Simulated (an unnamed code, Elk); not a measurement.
Core levels of ZnO

```
CELL_PARAMETERS angstrom
3.24940 0.00000 0.00000
-1.62470 2.81406 0.00000
0.00000 0.00000 5.20380
ATOMIC_POSITIONS crystal
Zn 0.33333 0.66667 0.00000
Zn 0.66667 0.33333 0.50000
O 0.33333 0.66667 0.38210
O 0.66667 0.33333 0.88210
```

Atoms are numbered in the order listed.

Structure: COD 9004178, as refined from experiment and not relaxed.

Theory: Elk 11.2.3 with local patches, DFT, PBE, all-electron APW+lo, Dirac cores, scalar-relativistic bands.

The runs use a Γ-centred 10×10×6 k mesh, Fermi–Dirac smearing of 0.0136 eV, R·Kmax = 8 on the mean sphere radius, lmax = 10, no spin polarisation; the unnamed code's LAPW agrees with Elk's plain run of this crystal within 0.15 eV in the gap (where the two part, Elk's levels and gaps are left out).

Levels are Kohn–Sham eigenvalues in eV below the valence-band top. Cores are solved by the Dirac equation on point nuclei, without Breit or QED terms; the bands are scalar-relativistic. These are initial-state values: measured binding energies are usually larger (except deep s levels of the heaviest atoms), while splittings and shifts carry over better.

O3 (sphere radius 1.46 bohr, 6.70 e inside): 1s 504.92

Q: List the core levels of Zn1.

A: 1s 9517.5, 2s 1151.97, 2p1/2 1013.76, 2p3/2 989.89, 3s 123.42.

Q: What are the spin–orbit splittings of the core shells of Zn1?

A: 2p 23.9 eV.

Shifts from these values (positive: deeper below the valence-band top) under changes of the run:

```json
{"change": "volume scaled by 0.96", "Zn1 1s (eV)": "+0.03", "Zn1 3s (eV)": "+0.06", "O3 1s (eV)": "+0.08"}
{"change": "volume scaled by 0.99", "Zn1 1s (eV)": "+0.01", "Zn1 3s (eV)": "+0.01", "O3 1s (eV)": "+0.02"}
{"change": "volume scaled by 1.02", "Zn1 1s (eV)": "-0.01", "Zn1 3s (eV)": "-0.02", "O3 1s (eV)": "-0.04"}
{"change": "volume scaled by 1.06", "Zn1 1s (eV)": "-0.02", "Zn1 3s (eV)": "-0.06", "O3 1s (eV)": "?"}
{"change": "volume scaled by 0.94", "Zn1 1s (eV)": "+0.05", "Zn1 3s (eV)": "+0.10", "O3 1s (eV)": "+0.13"}
{"change": "volume scaled by 0.98", "Zn1 1s (eV)": "+0.01", "Zn1 3s (eV)": "+0.03", "O3 1s (eV)": "+0.04"}
{"change": "volume scaled by 1.01", "Zn1 1s (eV)": "0.00", "Zn1 3s (eV)": "-0.01", "O3 1s (eV)": "-0.02"}
{"change": "volume scaled by 1.04", "Zn1 1s (eV)": "-0.02", "Zn1 3s (eV)": "-0.04", "O3 1s (eV)": "-0.07"}
```

Q: What belongs in the row "volume scaled by 1.06", column "O3 1s (eV)"?

A: -0.11.

Wall-clock times with 4 atoms in the input: unnamed code, 92 s, on one thread of Arm Neoverse N1 or Intel Xeon 6975P-C (Granite Rapids), where recorded. The times give a sense of scale. Some hosts were shared with other jobs. The unnamed code was a development build.
